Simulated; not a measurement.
# Magnetovolume behaviour of CrI2 (C2/m)

The reference geometry is a structure from the Materials Project; nothing is relaxed.

Functional, mesh and filling: PBEsol, 6×6×3 k mesh, Fermi–Dirac smearing of 0.02 eV. PAW means the program on its default frozen-core files; LAPW is all-electron LAPW. Site moments are integrated in spheres about the atoms, whose radii differ between the methods.

The first input and its command:

```yaml
crystal:
  lattice:
    - [3.935452, -1.973483, 0.0]
    - [3.935452, 1.973483, 0.0]
    - [-3.472495, 0.0, 7.313896]
  atoms:
    - { symbol: Cr, position: [0.0, 0.0, 0.0], spin: 3.0 }
    - { symbol: I, position: [0.276363, 0.276363, 0.776738] }
    - { symbol: I, position: [0.723637, 0.723637, 0.223262] }
magnetization:
  spin_polarized: true
kpoints:
  mp_grid: { grid: [6, 6, 3] }
scf:
  occupations: { method: fermi_dirac, width: 0.02 }
  lower_state_search: "off"
hamiltonian:
  xc: pbesol
  pseudopotentials: { kind: paw }
output:
  forces: true
  stress: true
  eigenvalues: true
  populations: true
```

Command: `dft run input.yaml --threads 2 --pin off --max-ram 6144MiB --backend cpu --events-out ev --progress --plain --runs-dir out`

The input for «volume scaled by 0.76» by LAPW differs from it in these lines, output keys apart:

```diff
-    - [3.935452, -1.973483, 0.0]
-    - [3.935452, 1.973483, 0.0]
-    - [-3.472495, 0.0, 7.313896]
+    - [3.5914168604, -1.8009621563, 0.0]
+    - [3.5914168604, 1.8009621563, 0.0]
+    - [-3.1689313174, 0.0, 6.6745190667]
-  pseudopotentials: { kind: paw }
+  pseudopotentials: { kind: all_electron, lapw: { basis_error: 0.001 } }
```

The cell shown is scaled evenly to other volumes, and every spin-polarised run starts from the same moments.

Over V/V₀ from 0.7 to 1.2, do the moments collapse, and if so where?

The moments survive down to the smallest volume, V/V₀ = 0.7 at 18 GPa, where the largest is 3.04 μB.
```tsv
V/V₀	Å³/atom	M PAW (μB/cell)	M LAPW (μB/cell)	largest site moment, PAW (μB)	P PAW (GPa)	P LAPW (GPa)	F − F(unpolarised), PAW (meV/atom)
0.7	26.51	3.74	–	3.04	17.7	–	-312
0.76	28.78	3.94	3.94	3.28	11.1	11.2	-423
0.82	31.05	4.00	4.00	3.41	6.2	6.2	-525
0.88	33.32	4.00	–	3.49	2.5	–	-612
0.94	35.60	4.00	–	3.57	0.0	–	-687
1	37.87	4.00	4.00	3.63	-1.8	-1.7	-750
1.06	40.14	4.00	–	3.70	-3.0	–	-805
1.12	42.41	4.00	4.00	3.75	-3.8	-3.8	-853
1.2	45.44	4.00	–	3.82	-4.5	–	-907
```

How fast does the largest site moment change with volume about V₀?

d ln m/d ln V ≈ ln(3.696/3.566)/ln(1.06/0.94) = 0.30. The cell's moment hardly changes over this step, so the change is one of how the spin density is shared between this sphere and its surroundings.

Fit a third-order Birch–Murnaghan equation to the PAW pressures of the magnetic runs between 0.85 and 1.11 V₀. What are the zero-pressure volume and bulk modulus?

V = 35.60 Å³/atom (0.940 V₀), B = 33 GPa, B′ = 4.7, with a worst miss of 0.00 GPa. Cell shape and inner coordinates are held, so these aren't the relaxed crystal's values unless symmetry fixes them.

The PAW files were made with PBE; the program remakes their cores once for the run's functional and then keeps them frozen.  The runs typed with the search for lower states off end where their start leads. Spin–orbit coupling is left out although heavy atoms are present. None of this fixes the real material's magnetic order: only patterns that fit the cell were computed, without spin fluctuations and on one mesh and smearing, with a functional that can overstate moments.

Time and hardware: 22 timed runs behind this (inputs of 3 atoms) took 1.8 to 28 s of wall time each (median 5 s), on 2 threads of Intel Xeon Platinum 8488C (Sapphire Rapids). The hosts were shared with other jobs. The program was a development build.
